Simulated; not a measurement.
**ZrAu2 under changes of volume**

One of the cells (18.763 Å³/atom); the others are scaled copies at fixed shape and fractional positions:

```xyz
3
Lattice="-1.7852 1.7852 4.4155 1.7852 -1.7852 4.4155 1.7852 1.7852 -4.4155" Properties=species:S:1:pos:R:3 pbc="T T T"
Au    0.0000    0.0000    2.9291
Au    0.0000    0.0000    5.9019
Zr    0.0000    0.0000    0.0000
```

The cell comes from a database or a generator and needn't be the stable form of this composition.

```yaml
Program: an electronic-structure code
Functional: PBE
Potentials_or_basis: built-in PAW
Cutoff: "420 eV (not typed: the program's choice for these potentials)"
k_mesh: 10 × 10 × 10
Occupations: fermi-dirac, width 0.05 eV
Spin: no spin polarisation
```

```tsv
volume (Å³/atom)	energy over the lowest point (meV/atom)	pressure (GPa)	largest force (eV/Å)
17.637	56.44	13.8	0.023
18.012	29.23	9.6	0.007
18.388	11.44	5.8	0.009
18.763	2.01	2.4	0.025
19.138	0.00	-0.6	0.040
19.513	4.58	-3.2	0.055
19.889	?	?	?
```

**Question.** What does the run at 19.889 Å³/atom give?

**Answer.** Energy over the lowest point 15.01 meV/atom; pressure -5.6 GPa; largest force 0.070 eV/Å.

Worked out: A Birch-Murnaghan fit of order 3 (a polynomial in V^(-2/3)) to the other rows has its minimum at 19.06 Å³/atom with B0 = V·E''(V) = 146 GPa and B' = 5.1 at fixed shape and positions, which overstates the stiffness. It gives 15.02 meV/atom at 19.889 Å³/atom, against the run's 15.01, and -dE/dV = -5.6 GPa, against -5.6.

Energies are extrapolated to zero smearing.

Timing: 7 timed runs behind this (PBE single point; inputs of 3 atoms) took 3.5 to 5.3 s of wall time each (median 3.8 s), on 2 threads of Arm Neoverse V2. Launch command: `dft run input.yaml --threads 2 --pin off --max-ram 5120MiB --backend cpu --events-out ev --progress --plain --runs-dir out`. The hosts were shared with other jobs. The program was a development build.
